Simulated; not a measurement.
# MnPd: course of a relaxation

The calculation used DFT PBE, scalar-relativistic, plane waves, PAW. Settings: 420 eV cutoff, 14×14×14 k-mesh, Gaussian smearing of 0.10 eV, collinear spin.

What was changed: uniaxial strain along c, with a, b and atoms relaxed: +3.0 %.

Input:

```yaml
crystal:
  lattice:
    - [3.1001526303, 0.0, 0.0]
    - [0.0, 3.1001526303, 0.0]
    - [0.0, 0.0, 3.2172868606]
  atoms:
    - { symbol: Mn, position: [0.0, 0.0, 0.0], spin: 4.37 }
    - { symbol: Pd, position: [0.5, 0.5, 0.5], spin: 0.41 }
basis:
  ecutwfc: 420
kpoints:
  mp_grid: { grid: [14, 14, 14] }
hamiltonian:
  xc: pbe
scf:
  occupations: { method: gaussian, width: 0.1 }
output:
  forces: true
  stress: true
  eigenvalues: true
  populations: true
magnetization:
  spin_polarized: true
relax:
  adjacent_minimum: "off"
  f_tol: 0.008
  max_steps: 40
  cell: { stress_tol: 0.05, fix: [c, angles] }
```

F is the free energy. Steps run on the plane waves of an earlier cell, but the last one, and at times one on the way, on a freshly chosen basis, so a repeated geometry can differ a little in energy. The held parts of the cell keep their stress, so P needn't end at zero.

Steps:

```tsv
step	F − F(1) (eV)	largest force component (eV/Å)	V (Å³/atom)	P (GPa)
1	0.0000	0.000	15.461	-1.94
2	-0.0036	0.000	15.146	0.68
3	-0.0037	0.000	15.199	0.21
4	-0.0035	0.000	15.199	0.22
```

Relaxed structure:

```
CELL_PARAMETERS angstrom
3.07386 0.00000 0.00000
0.00000 3.07386 0.00000
0.00000 0.00000 3.21729
ATOMIC_POSITIONS crystal
Mn 0.00000 0.00000 0.00000
Pd 0.50000 0.50000 0.50000
```

It takes space group P4/mmm (No. 123, tetragonal). The conventional cell has a = 3.074 Å, b = 3.074 Å, c = 3.217 Å, α = 90.00°, β = 90.00°, γ = 90.00°. Around Mn (site symmetry 4/mmm) lie 8 Pd at 2.70 Å and 4 Mn at 3.07 Å. Pd (site symmetry 4/mmm) is surrounded by 8 Mn at 2.70 Å and 4 Pd at 3.07 Å.

The run converged. The run took roughly 70 core-seconds.